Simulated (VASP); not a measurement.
# Ga2AsP (R3m) in VASP: further runs, part 2 of 2

VASP 6.6.1. Earlier steps stand in the parts before.

## (4) Single point, PBEsol

Contents of INCAR:

```
PREC = Accurate ; ENCUT = 460
EDIFF = 1E-6 ; ISMEAR = 0
SIGMA = 0.1 ; LREAL = False
LASPH = True ; NELM = 100
ALGO = Normal ; ISIF = 2
LWAVE = False ; LCHARG = False
GGA = PS ; ADDGRID = False
```

Contents of KPOINTS:

```
regular mesh
0
Gamma
  3 3 3
```

Contents of POSCAR:

```
Ga2AsP
1.0
    1.9651094380      1.1345564630      6.4172648725
   -1.9651094380      1.1345564630      6.4172648725
    0.0000000000     -2.2691129260      6.4172648725
As Ga P
1 2 1
Direct
    0.8750665300      0.8750665300      0.8750665300
    0.4975089600      0.4975089600      0.4975089600
    0.0024443000      0.0024443000      0.0024443000
    0.3749802200      0.3749802200      0.3749802200
```

Potentials or basis: VASP PAW PBE potentials, release 64 (As, Ga_d, P).

On the command line:

```bash
$ cat potpaw_PBE.64/As/POTCAR potpaw_PBE.64/Ga_d/POTCAR potpaw_PBE.64/P/POTCAR > POTCAR
$ mpirun -np 1 vasp_std > vasp.out
```

OUTCAR:

```text
PREC = Accurate
   ENCUT = 460
   EDIFF = 1E-6
   ISMEAR = 0
   LREAL = False
   LASPH = True
   NELM = 100
   ISIF = 2
   GGA = PS

 Found      6 irreducible k-points:

 Following reciprocal coordinates:
            Coordinates               Weight
  0.000000  0.000000  0.000000      1.000000
  0.333333  0.000000  0.000000      6.000000
  0.333333  0.333333  0.000000      6.000000
 -0.333333  0.333333  0.000000      6.000000
  0.333333  0.333333  0.333333      2.000000
 -0.333333  0.333333  0.333333      6.000000
   k-points           NKPTS =      6   k-points in BZ     NKDIM =      6   number of bands    NBANDS=     22
   number of dos      NEDOS =    301   number of ions     NIONS =      4
   total plane-waves  NPLWV = 110592
   dimension x,y,z NGX =    48 NGY =   48 NGZ =   48
   dimension x,y,z NGXF=    96 NGYF=   96 NGZF=   96
   ions per type =               1   2   1
   NGX,Y,Z   is equivalent  to a cutoff of  11.72, 11.72, 11.72 a.u.
   NGXF,Y,Z  is equivalent  to a cutoff of  23.45, 23.45, 23.45 a.u.
 SYSTEM =  unknown system
   PREC   = accura    normal or accurate (medium, high low for compatibility)
   ISTART =      0    job   : 0-new  1-cont  2-samecut
   ICHARG =      2    charge: 1-file 2-atom 10-const
   ISPIN  =      1    spin polarized calculation?
   LNONCOLLINEAR =      F non collinear calculations
   LSORBIT =      F    spin-orbit coupling
   LASPH  =      T    aspherical Exc in radial PAW
   ENCUT  =  460.0 eV  33.81 Ry    5.81 a.u.  11.90 11.90 11.90*2*pi/ulx,y,z
   NELM   =    100;   NELMIN=  2; NELMDL= -5     # of ELM steps
   EDIFF  = 0.1E-05   stopping-criterion for ELM
   LREAL  =      F    real-space projection
   EDIFFG = 0.1E-04   stopping-criterion for IOM
   NSW    =      0    number of steps for IOM
   IBRION =     -1    ionic relax: 0-MD 1-quasi-New 2-CG
   NFREE  =      0    steps in history (QN), initial steepest desc. (CG)
   ISIF   =      2    stress and relaxation
   ISYM   =      2    0-nonsym 1-usesym 2-fastsym
   POTIM  = 0.5000    time-step for ionic-motion
   TEBEG  =    0.0;   TEEND  =   0.0 temperature during run
   PSTRESS=    0.0 pullay stress
   NELECT =      36.0000    total number of electrons
   NUPDOWN=      -1.0000    fix difference up-down
   EMIN   =  10.00;   EMAX   =-10.00  energy-range for DOS
   EFERMI =   0.00;   METHOD = LEGACY
   ISMEAR =     0;   SIGMA  =   0.10  broadening in eV -4-tet -1-fermi 0-gaus
   EFERMI_NEDOS =   21; number of points for ismear=-14 and -15
   IALGO  =     38    algorithm
   IMIX   =      4    mixing-type and parameters
     AMIX     =   0.40;   BMIX     =  1.00
     AMIX_MAG =   1.60;   BMIX_MAG =  1.00
  volume/ion in A,a.u.               =      21.46       144.83
  Fermi-wavevector in a.u.,A,eV,Ry     =   1.225381  2.315633 20.429929  1.501557
  Thomas-Fermi vector in A             =   2.360421
   LORBIT       =      0    0 simple, 1 ext, 2 COOP (PROOUT), +10 PAW based schemes
   GGA     = PS    functional components
   LHFCALC =     F    Hartree Fock is set to
   AEXX    =    0.0000 exact exchange contribution
   IVDW    =     0    specifies the selected vdW correction
   LEPSILON=     F    determine dielectric tensor
   LRPA    =     F    only Hartree local field effects (RPA)
 non-spin polarized calculation
 Gauss-broadening in eV      SIGMA  =   0.10
  energy-cutoff  :      460.00
  volume of cell :       85.84
 maximum number of plane-waves:      1926
   NGX = 23   NGY = 23   NGZ = 23

 number of electron      36.0000000 magnetization

 Free energy of the ion-electron system (eV)
  ---------------------------------------------------
  ext. energy  EPLUGINS =         0.00000000
  ---------------------------------------------------
  free energy    TOTEN  =       -18.39483199 eV

  energy without entropy =      -18.39483199  energy(sigma->0) =      -18.39483199

 E-fermi :   4.7584     XC(G=0):  -9.8530

 val. band max:        4.2949287703   @ k =   0.0000   0.0000   0.0000
 cond. band min:       5.2012037870   @ k =   0.0000   0.0000   0.0000
 fundamental gap:      0.9062750167
 Fermi energy:         4.7584340127

 k-point     1 :       0.0000    0.0000    0.0000
  band No.  band energies     occupation
      1     -10.6468      2.00000
      2     -10.5758      2.00000
      3     -10.5758      2.00000
      4     -10.5099      2.00000
      5     -10.5099      2.00000
      6     -10.4904      2.00000
[... 14 lines left out ...]
     21       7.8724      0.00000
     22       7.8740      0.00000

 k-point     2 :       0.3333    0.0000    0.0000
  band No.  band energies     occupation
      1     -10.6520      2.00000
      2     -10.6030      2.00000
      3     -10.5558      2.00000
      4     -10.5199      2.00000
      5     -10.4993      2.00000
      6     -10.4961      2.00000
[... 14 lines left out ...]
     21       8.1301      0.00000
     22       9.7576      0.00000

 k-point     3 :       0.3333    0.3333    0.0000
  band No.  band energies     occupation
      1     -10.6560      2.00000
      2     -10.6045      2.00000
      3     -10.5575      2.00000
      4     -10.5218      2.00000
      5     -10.4999      2.00000
      6     -10.4919      2.00000
[... 14 lines left out ...]
     21       7.5375      0.00000
     22       8.8727      0.00000

 k-point     4 :      -0.3333    0.3333    0.0000
  band No.  band energies     occupation
      1     -10.6538      2.00000
      2     -10.6163      2.00000
      3     -10.5565      2.00000
      4     -10.5129      2.00000
      5     -10.5061      2.00000
      6     -10.4905      2.00000
[... 14 lines left out ...]
     21       8.5292      0.00000
     22       9.7638      0.00000

 k-point     5 :       0.3333    0.3333    0.3333
  band No.  band energies     occupation
      1     -10.6410      2.00000
      2     -10.5746      2.00000
      3     -10.5746      2.00000
      4     -10.5084      2.00000
      5     -10.5084      2.00000
      6     -10.5004      2.00000
[... 14 lines left out ...]
     21       8.3709      0.00000
     22       8.3709      0.00000

 k-point     6 :      -0.3333    0.3333    0.3333
  band No.  band energies     occupation
      1     -10.6537      2.00000
      2     -10.6066      2.00000
      3     -10.5557      2.00000
      4     -10.5226      2.00000
      5     -10.4995      2.00000
      6     -10.4920      2.00000
[... 14 lines left out ...]
     21       6.9994      0.00000
     22       8.9148      0.00000

------------------------ aborting loop because EDIFF is reached ----------------------------------------

  FORCE on cell =-STRESS in cart. coord.  units (eV):
  Direction    XX          YY          ZZ          XY          YZ          ZX
  --------------------------------------------------------------------------------------
  -------------------------------------------------------------------------------------
  Total        0.7236960      0.7236960     -1.0230642      0.0000000     -0.0000000      0.0000000
  in kB       13.5068075     13.5068075    -19.0941091      0.0000000     -0.0000000      0.0000000
  external PRESSURE =       2.6398353 kB  Pullay stress =       0.0000000 kB

 VOLUME and BASIS-vectors are now :
 -----------------------------------------------------------------------------
  energy-cutoff  :      460.00
  volume of cell :       85.84
      direct lattice vectors                 reciprocal lattice vectors
     1.965109438  1.134556463  6.417264872     0.254438756  0.146900284  0.051943209
    -1.965109438  1.134556463  6.417264872    -0.254438756  0.146900284  0.051943209
     0.000000000 -2.269112926  6.417264872     0.000000000 -0.293800568  0.051943209

 POSITION                                       TOTAL-FORCE (eV/Angst)
 -----------------------------------------------------------------------------------
      0.00000      0.00000     16.84660         0.000000      0.000000      0.070161
      0.00000      0.00000      9.57794         0.000000      0.000000     -0.072257
      0.00000      0.00000      0.04706         0.000000     -0.000000     -0.037036
      0.00000      0.00000      7.21904         0.000000     -0.000000      0.039131
 -----------------------------------------------------------------------------------
    total drift:                                0.000000     -0.000000     -0.000057

  FREE ENERGIE OF THE ION-ELECTRON SYSTEM (eV)
  ---------------------------------------------------
  free  energy   TOTEN  =       -18.3948319869 eV

  energy  without entropy=      -18.3948319869  energy(sigma->0) =      -18.39483199
```

stdout:

```text
POSCAR found type information on POSCAR AsGaP
 POSCAR found :  3 types and       4 ions
 scaLAPACK will be used
 -----------------------------------------------------------------------------
|                                                                             |
|                                                                             |
|     You enforced a specific xc type in the INCAR file but a different       |
|     I HOPE YOU KNOW WHAT YOU ARE DOING!                                     |
|                                                                             |
 -----------------------------------------------------------------------------

 LDA part: xc-table for (Slater+PW92), standard interpolation
 POSCAR, INCAR and KPOINTS ok, starting setup
 FFT: planning ... GRIDC
 FFT: planning ... GRID_SOFT
 FFT: planning ... GRID
 WAVECAR not read
 entering main loop
```

It took 18 s on 1 thread of Intel Xeon 6975P-C (Granite Rapids), shared host; peak memory 0.31 GiB.

The run converged, but some of its settings lie outside the range that counts as converged, so its numbers aren't taken as properties of the crystal.

What came out:

| Property | Result |
| --- | --- |
| Free energy | -18.3948 eV |
| Pressure | 0.3 GPa |
| Largest force | 0.072 eV/Å |
| Band gap on the k mesh | 0.91 eV, direct |

Caveat: the k mesh is coarse (spacing up to 0.62 Å⁻¹), so the values aren't converged; the PAW data sets were made with another functional, which shifts forces and pressure a little; an odd mesh through Γ misses points on the zone boundary, where band edges often lie.

## (5) Single point, PBEsol

INCAR is that of step 4.

KPOINTS is that of step 4.

Contents of POSCAR:

```
Ga2AsP
1.0
    1.9651094380      1.1345564630      6.4172648725
   -1.9651094380      1.1345564630      6.4172648725
    0.0000000000     -2.2691129260      6.4172648725
As Ga P
1 2 1
Direct
    0.8878140000      0.8587490000      0.8719230000
    0.5139120000      0.4620610000      0.5269520000
    0.0102050000      0.0016220000      0.0001780000
    0.3712030000      0.3707640000      0.3937200000
```

On the command line:

```bash
$ cat potpaw_PBE.64/As/POTCAR potpaw_PBE.64/Ga_d/POTCAR potpaw_PBE.64/P/POTCAR > POTCAR
$ mpirun -np 1 vasp_std > vasp.out
```

Wall time 30 s (1 thread of Intel Xeon 6975P-C (Granite Rapids), shared host); peak memory 0.32 GiB.

The run converged, but some of its settings lie outside the range that counts as converged, so its numbers aren't taken as properties of the crystal.

Results:

```
Free energy            : -18.2567 eV
Pressure               : 0.8 GPa
Largest force          : 1.581 eV/Å
Band gap on the k mesh : 0.92 eV, direct
```

Caveat: the k mesh is coarse (spacing up to 0.62 Å⁻¹), so the values aren't converged; the PAW data sets were made with another functional, which shifts forces and pressure a little; an odd mesh through Γ misses points on the zone boundary, where band edges often lie.

## (6) The reference run

An earlier run on the cell as given: functional PBE; potentials or basis VASP PAW PBE potentials, release 64 (As, Ga_d, P); cutoff 520 eV; k mesh 8 × 8 × 8; occupations fermi-dirac, width 0.05 eV; no spin polarisation.

- Pressure: 2.7 GPa
- Largest force: 0.054 eV/Å
- Band gap on the k mesh: 0.99 eV, direct
